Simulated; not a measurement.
# CuF$_{2}$: pressure against volume

CuF$_{2}$, P2_1/c, a = 3.386 Å, b = 4.551 Å, c = 5.353 Å, β = 120.3°. The structure is a COD entry; whether it is the stable form wasn't checked. The program: PBE+U+D3(BJ), PAW, 420 eV, Γ-centred 10×6×6 mesh on 6 atoms, Gaussian smearing 0.02 eV; U_eff Cu 4.00 eV; collinear spin, largest moment 0.8 μB. Shape and atoms are relaxed at each volume; pressure is positive in compression.

```
V (Å³/atom) P (GPa)
     10.448        ?
     10.804     8.29
     11.160     4.96
     11.517     2.37
     11.873     0.01
     12.229    -1.88
     12.585    -3.23
     13.060    -4.28
```

Take V0 = 11.873 Å³/atom, count pressures from its P0 = 0.01 GPa, fit the third-order Birch–Murnaghan form to the other rows, and predict the missing pressure.

With the Eulerian strain f = ½[(V0/V)^(2/3) − 1] and y = (P − P0)/[3f(1 + 2f)^(5/2)], the form is the line y = B0 + 1.5 B0 (B0′ − 4) f. Rows (f, y): 0.03246, 72.7; 0.02108, 70.6; 0.01025, 73.0; -0.00975, 67.9; -0.01904, 62.5; -0.03077, 54.5. Means f = 0.0007050, y = 66.867; Σ(Δf)² = 0.003004, ΣΔfΔy = 0.7845; the slope is their ratio. y = 66.68 + 261.1 f GPa, so B0 = 66.7 GPa and B0′ = 4 + 2 × (261.1)/(3 × 66.68) = 6.61. At V = 10.448, f = 0.04449, y = 78.30 and P = 12.94 GPa. The run gave 12.14 GPa, so the fit is 0.80 GPa too high, 4.9 % of the span of the series, against an rms of 0.19 GPa on the fitted rows. The row lies outside the fitted range. A fourth-order term fitted to the same rows gives P = 11.24 GPa at this row's volume (the line 12.94, the run 12.14), no gain.

The state reached may not be the lowest one.

Cost: 8 runs of about 53 core-minutes in all, on Arm Neoverse V1 (shared hosts).